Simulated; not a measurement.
## Magnetic orders of RbFeF4

Computed with DFT PBE, scalar-relativistic, plane waves, PAW.

```xyz
6
Lattice="3.8941 0.0000 0.0000 0.0000 3.8941 0.0000 0.0000 0.0000 6.3781" Properties=species:S:1:pos:R:3 pbc="T T T"
Rb    0.0000    0.0000    0.0000
Fe    1.9470    1.9470    3.1890
F     1.9470    1.9470    5.0766
F     1.9470    1.9470    1.3015
F     1.9470    0.0000    3.1890
F     0.0000    1.9470    3.1890
```

```json
{
  "plane-wave cutoff": "420 eV",
  "Γ-centred k-mesh": "10×10×6",
  "occupation rule": "Gaussian smearing, 0.1 eV",
  "list of starting moments (μB, in atom order)": "0 4 0 0 0 0",
  "check for lower electronic states after the SCF": "off"
}
```

Each order was relaxed in cell and atoms. Site moments are spin moments in atom-centred spheres that scale with the neighbour distance. The states are those that the runs reached from these starts; a lower one can exist. No antiferromagnetic start is among these.

Problem. Starts tried: no spin; ferromagnetic. Which state comes out lowest, and what are the moments?

Solution. The lowest state is ferromagnetic, reached from the start “ferromagnetic”, with site moments (μB) Fe +3.90, F +0.15 (×2), F +0.18 (×2).

```json
{"start": "no spin", "ends": "non-magnetic", "energy above lowest (meV/atom)": "233", "site moments (μB)": "none over 0.05", "gap on mesh (eV)": "metal", "volume (Å³/atom)": "15.23"}
{"start": "ferromagnetic", "ends": "ferromagnetic", "energy above lowest (meV/atom)": "0.00", "site moments (μB)": "Fe +3.90, F +0.15 (×2), F +0.18 (×2)", "gap on mesh (eV)": "0.13", "volume (Å³/atom)": "17.15"}
```

Cost: 2 runs of about 6.7 core-minutes in all, on Arm Neoverse V2 (shared hosts).